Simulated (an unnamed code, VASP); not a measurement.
AlN: VASP beside the unnamed code

```xyz
4
Lattice="3.1130 0.0000 0.0000 -1.5565 2.6959 0.0000 0.0000 0.0000 4.9810" Properties=species:S:1:pos:R:3 pbc="T T T"
Al    0.0000    1.7973    0.0000
Al    1.5565    0.8986    2.4905
N     0.0000    1.7973    1.8928
N     1.5565    0.8986    4.3833
```

Alike in both runs: task relaxation of cell and atoms; functional r2SCAN; dispersion rVV10; k mesh 6 × 6 × 4; no spin polarisation.

|  | VASP | unnamed code |
| --- | --- | --- |
| version | VASP 6.6.1 | unnamed code |
| potentials or method | VASP PAW PBE potentials, release 64 (Al, N) | plane waves, PAW |
| plane-wave cutoff (eV) | 600 | 500 |
| occupations | gaussian, width 0.01 eV | fixed |
| valence electrons in the cell | 16 | 16 |

|  | VASP | unnamed code | unnamed code less VASP |
| --- | --- | --- | --- |
| relaxed volume (Å³/atom) | 10.35 | 10.37 | +0.014 |
| relaxed cell length with the largest relative difference (Å) | 3.101 | 3.103 | +0.0020 |

Caveats: the PAW data sets were made with another functional, which shifts forces and pressure a little (VASP). r2SCAN opens gaps a little over a GGA but as a rule still falls short of measured ones.

Time and hardware:

- unnamed code: 21 s of wall time on 1 thread of an Arm Neoverse V2.

Each time is that of a single run on a shared host, so it is rough. The unnamed code's time covers its whole relaxation, of 6 steps. The unnamed code was a development build.
